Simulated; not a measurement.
## GdTlS2 under changes of volume

One of the cells (26.816 Å³/atom); the others are scaled copies at fixed shape and fractional positions:

```
Tl Gd S
1.0
     2.03365    1.17413    7.48694
    -2.03365    1.17413    7.48694
     0.00000   -2.34826    7.48694
Tl Gd S
1 1 2
Direct
  0.50000 0.50000 0.50000
  0.00000 0.00000 0.00000
  0.73335 0.73335 0.73335
  0.26665 0.26665 0.26665
```

The cell comes from a database or a generator and needn't be the stable form of this composition.

```yaml
Program: an electronic-structure code
Functional: PBE
Potentials_or_basis: built-in PAW
Cutoff: "420 eV (not typed: the program's choice for these potentials)"
k_mesh: 8 × 8 × 8
Occupations: fermi-dirac, width 0.05 eV
Spin: collinear spin, ferromagnetic start
Starting_moments: "[0.0, 7.0, 0.0, 0.0] μB"
```

| volume (Å³/atom) | energy over the lowest point (meV/atom) | pressure (GPa) | gap on the mesh (eV) | largest force (eV/Å) |
| --- | --- | --- | --- | --- |
| 25.207 | ? | ? | ? | ? |
| 25.743 | 11.50 | 3.0 | 0.81 | 0.190 |
| 26.279 | 3.73 | 1.7 | 0.82 | 0.084 |
| 26.816 | 0.02 | 0.5 | 0.83 | 0.015 |
| 27.352 | 0.00 | -0.5 | 0.83 | 0.108 |
| 27.888 | 3.30 | -1.4 | 0.83 | 0.194 |
| 28.425 | 9.59 | -2.3 | 0.83 | 0.276 |

What does the run at 25.207 Å³/atom give?

Energy over the lowest point 23.80 meV/atom; pressure 4.4 GPa; gap on the mesh 0.79 eV; largest force 0.304 eV/Å.

Worked out: A Birch-Murnaghan fit of order 3 (a polynomial in V^(-2/3)) to the other rows has its minimum at 27.08 Å³/atom with B0 = V·E''(V) = 53 GPa and B' = 4.2 at fixed shape and positions, which overstates the stiffness. It gives 23.80 meV/atom at 25.207 Å³/atom, against the run's 23.80, and -dE/dV = 4.4 GPa, against 4.4. A straight line through the other rows of the gap, of slope 0.189 eV per unit of ln V, extrapolates to 0.81 eV, against the run's 0.79.

Energies are extrapolated to zero smearing.

Caveats: spin-orbit coupling is left out, which as a rule narrows the gap of such compounds by several tenths of an eV; a cell with one magnetic atom can't hold antiferromagnetic order, which such compounds often take; without U or exact exchange the f levels are misplaced, which can shift volumes.

A mesh can miss the band edges.

Cost: 7 timed runs behind this (PBE single point; inputs of 4 atoms) needed 16 to 24 s of wall time each (median 19 s), on 2 threads of Intel Xeon at 2.7 GHz. Launch command: `dft run input.yaml --threads 2 --pin off --max-ram 5120MiB --backend cpu --events-out ev --progress --plain --runs-dir out`. The hosts were shared, so the times are rough. The program was a development build.
